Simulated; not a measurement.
**TlI: deformation potentials from a series**

```yaml
crystal:
  lattice:
    - [4.19800, 0.00000, 0.00000]
    - [0.00000, 4.19800, 0.00000]
    - [0.00000, 0.00000, 4.19800]
  atoms:
    - { symbol: Tl, position: [0.00000, 0.00000, 0.00000] }
    - { symbol: I, position: [0.50000, 0.50000, 0.50000] }
```

Atoms are numbered in the order listed.

The cell is COD entry 9008795, as deposited and not checked against the literature; nothing was relaxed.

Spin–orbit coupling is left out, though it moves levels of the heavy atoms by tenths of an eV or more.

Method: DFT, LDA, all-electron LAPW, scalar-relativistic.

Numerical set-up: a Γ-centred 6×6×6 k mesh, Fermi–Dirac smearing of 0.03 eV, basis error target 0.5 meV/atom, no spin polarisation.

The cell is scaled evenly. Fractional coordinates are held (clamped ions).

The valence-band top of this crystal doesn't lie at Γ but 1.00 eV above the top filled level there.

Only quantities that a quadratic follows smoothly over the whole series are listed; rougher ones are left out.

| ln(V/Vcell) | direct gap at Γ (eV) | smallest gap on mesh and path (eV) |
| --- | --- | --- |
| -0.0619 | 6.743 | 1.243 |
| -0.0408 | 6.726 | 1.323 |
| -0.0202 | 6.709 | 1.398 |
| 0.0000 | 6.692 | 1.468 |
| 0.0100 | 6.684 | 1.501 |
| 0.0198 | 6.676 | 1.532 |
| 0.0392 | 6.661 | 1.593 |
| 0.0583 | 6.645 | 1.648 |

Task: Fit the series and give the slopes at zero strain.

Result: Least-squares fits y = p0 + p1 x + p2 x² to the rows give direct gap at Γ (eV): p1 = -0.815, p2 = 0.11; smallest gap on mesh and path (eV): p1 = 3.36, p2 = -4.5. So dEg/dln V = -0.8 eV for the direct gap at Γ, which isn't the fundamental gap here: that one has dEg/dln V = 3.4 eV. Semilocal gaps are too small, but their slopes carry over better.

Task: One run, at ln(V/Vcell) = -0.0101, is withheld. Predict its row.

Result: The fits give 6.701, 1.433; the run gave 6.701, 1.433.

Run times: 9 timed runs behind this (inputs of 2 atoms) took 12 to 29 s of wall time each (median 12 s), on one thread of Arm Neoverse V2. Launch command: `dft run input.yaml --threads 1 --pin off --max-ram 3072MiB --backend cpu --events-out ev --progress --plain --runs-dir out`. The hosts were shared, and the program was a development build.
